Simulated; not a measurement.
# LiBeSb: a hydrostatic pressure series

The task here is to estimate one member of a computed series from the others.

Computed with an electronic-structure code (DFT PBE, scalar-relativistic, plane waves, PAW, unless a step's input says otherwise).

2 further runs of the same task are left out: 2 set aside as unsound or not needed.

## The starting structure

Symmetry: P6_3mc, No. 186, hexagonal system. Conventional cell: a = 4.165 Å, b = 4.165 Å, c = 6.771 Å, α = 90.00°, β = 90.00°, γ = 120.00°. Li (site symmetry 3m) is surrounded by 3 Be at 2.60 Å and 6 Sb at 2.89 to 2.99 Å. Around Be (site symmetry 3m) lie 4 Sb at 2.53 to 2.59 Å and 3 Li at 2.60 Å. Sb (site symmetry 3m) has 4 Be at 2.53 to 2.59 Å and 6 Li at 2.89 to 2.99 Å as nearest neighbours.

Coordinates:

```
Li Be Sb
1.0
     4.16451    0.00000    0.00000
    -2.08225    3.60657    0.00000
     0.00000    0.00000    6.77056
Li Be Sb
2 2 2
Direct
  0.00000 0.00000 0.15261
  0.00000 0.00000 0.65261
  0.33333 0.66667 0.00729
  0.66667 0.33333 0.50729
  0.33333 0.66667 0.39010
  0.66667 0.33333 0.89010
```

It is the result of an earlier relaxation at this level (volume 16.95 Å³/atom; gap on the mesh: 0.92 eV).

The first run:

Input file input.yaml:

```yaml
crystal:
  lattice:
    - [4.2043630901, 0.0, 0.0]
    - [-2.102181545, 3.6410852428, 0.0]
    - [0.0, 0.0, 6.8353589845]
  atoms:
    - { symbol: Li, position: [0.0, 0.0, 0.1526096453] }
    - { symbol: Li, position: [0.0, 0.0, 0.6526096453] }
    - { symbol: Be, position: [0.3333333333, 0.6666666667, 0.0072873022] }
    - { symbol: Be, position: [0.6666666667, 0.3333333333, 0.5072873022] }
    - { symbol: Sb, position: [0.3333333333, 0.6666666667, 0.3901030525] }
    - { symbol: Sb, position: [0.6666666667, 0.3333333333, 0.8901030525] }
basis:
  ecutwfc: 420
kpoints:
  mp_grid: { grid: [9, 9, 4] }
hamiltonian:
  xc: pbe
scf:
  occupations: { method: gaussian, width: 0.02 }
output:
  forces: true
  stress: true
  eigenvalues: true
relax:
  adjacent_minimum: "off"
  f_tol: 0.008
  max_steps: 50
  cell: { stress_tol: 0.08, p_target: -3.0 }
```

Steps of the session up to this table: -3 GPa; Seeking the band edges at -3 GPa; 3 GPa; Seeking the band edges at 3 GPa; 8 GPa; Band edges over the zone at 8 GPa; Relaxing at 15 GPa; The gap over the whole zone at 15 GPa; Relaxing at 30 GPa; The gap over the whole zone at 30 GPa; Relaxing at 60 GPa; Seeking the band edges at 60 GPa.

One table of the session follows, with a row left open; its other results are not shown here.

Lengths are those of the vectors of the cell that was run:

| P (GPa) | V (Å³/atom) | a (Å) | b (Å) | c (Å) | ΔH (eV/atom) |
| --- | --- | --- | --- | --- | --- |
| -3 | 18.01 | 4.245 | 4.245 | 6.926 | -0.327 |
| 0 | 16.95 | 4.165 | 4.165 | 6.771 | 0.000 |
| 3 | 16.15 | 4.102 | 4.102 | 6.651 | 0.310 |
| 8 | 15.14 | 4.018 | 4.018 | 6.496 | 0.797 |
| 15 | 14.09 | 3.927 | 3.927 | 6.330 | 1.434 |
| 30 | ? | ? | ? | ? | ? |
| 60 | 10.86 | 3.617 | 3.617 | 5.750 | 4.857 |

Estimate the missing values for P (GPa) = 30.

Worked estimate for «V (Å³/atom)». A straight line through the neighbours (15, 14.09) and (60, 10.86) gives 14.09 + (10.86 − 14.09) × (30 − 15) / (60 − 15) = 13.01; a parabola fitted to 3 rows on both sides gives 12.34.

The run gave: V (Å³/atom): 12.59; a (Å): 3.790; b (Å): 3.790; c (Å): 6.075; ΔH (eV/atom): 2.678. In «V (Å³/atom)» the line misses by +0.42 and the parabola by -0.25.

ΔH is E + PV over the energy at zero pressure; a, b and c are the vectors of the computed cell.

Caveats from the session: Other structures may take over in this range; these runs cannot find them.

Timing: 13 of the runs behind this (inputs of 6 atoms) took 14 to 78 s of wall time each (median 24 s), on one thread of Intel Xeon 6975P-C (Granite Rapids), where recorded. For example: PBE cell relaxation, 26 s. Some hosts were shared, so the times are rough. The program was a development build.
